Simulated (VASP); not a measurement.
Runs of VASP 6.6.1 on CrAu4. The structure is tetragonal, space group I4/m (No. 87). The conventional cell has a = 6.486 Å, b = 6.486 Å, c = 4.076 Å, α = 90.00°, β = 90.00°, γ = 90.00°. Cr (site symmetry 4/m) has 12 Au at 2.88 to 2.90 Å as nearest neighbours. Around Au (site symmetry m) lie 9 Au at 2.86 to 2.95 Å and 3 Cr at 2.88 to 2.90 Å. The cell comes from a database or a generator and needn't be the stable form of this composition.

| level | potentials or basis | k mesh | gap on the mesh (eV) | pressure (GPa) | moment (μB) | largest force (eV/Å) |
| --- | --- | --- | --- | --- | --- | --- |
| PBE+D3(BJ) | VASP PAW PBE potentials, release 64 (Cr_pv, Au) | 1 × 1 × 1 | 0.37 | -5.1 | (d) | 0.62 |
| LDA | VASP PAW LDA potentials, release 64 (Cr_pv, Au) | 2 × 2 × 2 | none | (c) | (a) | 0.16 |
| PBE | VASP PAW PBE potentials, release 64 (Cr_pv, Au) | 2 × 2 × 2, shifted | none | (b) | 3.24 | 0.02 |
| PBE | VASP PAW PBE potentials, release 64 (Cr_pv, Au) | 4 × 4 × 4 | none | 1.8 | 3.90 | 0.02 |

Alike in all rows: task single point; spin collinear, typed start; cell as given; cutoff (eV) 520; smearing gaussian 0.1 eV; the mesh is coarse, so values aren't converged.

Task: Estimate the missing entries.

Result: (a) 3.50; (b) 0.1; (c) -11.7; (d) 4.00.

Caveats: all runs use coarse meshes; spin-orbit coupling is left out, which moves the levels of the heavy elements (some runs); an odd mesh through Γ misses points on the zone boundary, where band edges often lie (some runs).

A k mesh can miss the band edges, and the runs leave out spin-orbit coupling on Au.

A gap of «none» marks a metal or a gap under the smearing width.

Wall-clock times with 5 atoms in the input: LDA single point, 16 s; PBE+D3(BJ) single point, 17 s; PBE single point (2 runs), 24 to 60 s each. They ran on one MPI rank of Intel Xeon 6975P-C (Granite Rapids). Launch command of the longest: `mpirun -np 1 vasp_std > vasp.out`. Each time covers all that its run computed. The hosts were shared with other jobs.
